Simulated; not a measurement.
# TlF: moving F off its site

TlF, Fmmm, a = 5.180 Å, b = 5.495 Å, c = 6.080 Å (as given, not relaxed at this level: 0.7 GPa). The structure is a COD entry; whether it is the stable form wasn't checked. The program: PBEsol, PAW, 420 eV, Γ-centred 8×8×8 mesh on 2 atoms, Gaussian smearing 0.05 eV; no spin polarisation.

```
Tl F
1.0
     0.00000    2.74750    3.04000
     2.59000    0.00000    3.04000
     2.59000    2.74750    0.00000
Tl F
1 1
Direct
  0.00000 0.00000 0.00000
  0.50000 0.50000 0.50000
```

Atom 2 (F) moves by x along the unit vector (0.000, 0.000, 1.000), with its periodic images; all else is held. y is the free energy of the cell over the start, F the force along the path summed over the moved atoms. Symmetry makes y even in x.

```tsv
x (Å)	y (meV)	F (eV/Å)
-0.5000	?	?
-0.2500	-13.80	-0.09
0.0000	0.00	0.00
0.0625	-0.99	0.03
0.1250	-3.87	0.06
0.1875	-8.31	0.08
0.3125	-19.61	0.09
0.3750	-24.78	0.07
0.4375	-28.10	0.03
```

Question: Fit y = c2 x² + c4 x⁴ to the energies of the other rows, give the force constant, and predict energy and force of the missing row.

Answer: Least squares on the rows shown. y = −256.93 x² + 575.06 x⁴. The force constant is 2 c2 = -0.514 eV/Å², negative: the site is a maximum along this line (for all images moving together, not for a lone atom). The force −dy/dx at the missing row is 0.03 eV/Å (computed 0.04). At x = -0.5000 the fit asked for gives -28.29 meV. The run gave -28.05 meV, so the fit is 0.24 meV too low, a small miss on the scale of the series.

Spin–orbit coupling is left out, which can shift energies with elements as heavy as these.

Timing: 9 of the runs behind this (PBEsol single point; inputs of 2 atoms) took 1.9 to 4.6 s of wall time each (median 3.7 s), on one thread (processor not recorded). Launch command: `dft run input.yaml --threads 1 --pin off --max-ram 1228MiB --backend cpu --events-out ev --progress --plain --runs-dir out`. The program was a development build.
